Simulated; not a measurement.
ScF3 under changes of volume

One of the cells (16.150 Å³/atom); the others are scaled copies at fixed shape and fractional positions:

```
Sc F
1.0
     4.01245    0.00000    0.00000
     0.00000    4.01245    0.00000
     0.00000    0.00000    4.01245
Sc F
1 3
Direct
  0.00000 0.00000 0.00000
  0.00000 0.00000 0.50000
  0.00000 0.50000 0.00000
  0.50000 0.00000 0.00000
```

* Program: an electronic-structure code
* Functional: revPBE
* Dispersion: D3(BJ)
* Potentials or basis: built-in PAW
* Cutoff: 420 eV (not typed: the program's choice for these potentials)
* k mesh: 7 × 7 × 7
* Occupations: fermi-dirac, width 0.05 eV
* Spin: no spin polarisation

| volume (Å³/atom) | energy over the lowest point (meV/atom) | pressure (GPa) | gap on the mesh (eV) |
| --- | --- | --- | --- |
| 15.181 | ? | ? | ? |
| 15.504 | 32.74 | 8.5 | 6.64 |
| 15.827 | 18.04 | 6.1 | 6.53 |
| 16.150 | 7.97 | 3.9 | 6.42 |
| 16.473 | 2.10 | 1.9 | 6.31 |
| 16.796 | 0.00 | 0.1 | 6.21 |
| 17.119 | 1.43 | -1.5 | 6.10 |

Question: What does the run at 15.181 Å³/atom give?

Answer: Energy over the lowest point 52.72 meV/atom; pressure 11.3 GPa; gap on the mesh 6.75 eV.

Worked out: A Birch-Murnaghan fit of order 3 (a polynomial in V^(-2/3)) to the other rows has its minimum at 16.82 Å³/atom with B0 = V·E''(V) = 89 GPa and B' = 3.9. It gives 52.50 meV/atom at 15.181 Å³/atom, against the run's 52.72, and -dE/dV = 11.1 GPa, against 11.3. A straight line through the other rows of the gap, of slope -5.44 eV per unit of ln V, extrapolates to 6.76 eV, against the run's 6.75.

Energies are extrapolated to zero smearing.

Caveats: odd divisions of the mesh miss points on the zone boundary, where band edges often lie, so the gap on the mesh can be too wide; the PAW data sets come from PBE, with cores solved anew for the run's functional, which leaves a small shift of forces and pressure.

A mesh can miss the band edges.

Time and hardware: 7 timed runs behind this (revPBE+D3(BJ) single point; inputs of 4 atoms) took 1 to 1.4 s of wall time each (median 1.2 s), on 2 threads of Arm Neoverse V1. Launch command: `dft run input.yaml --threads 2 --pin off --max-ram 5120MiB --backend cpu --events-out ev --progress --plain --runs-dir out`. The hosts were shared with other jobs. The program was a development build.
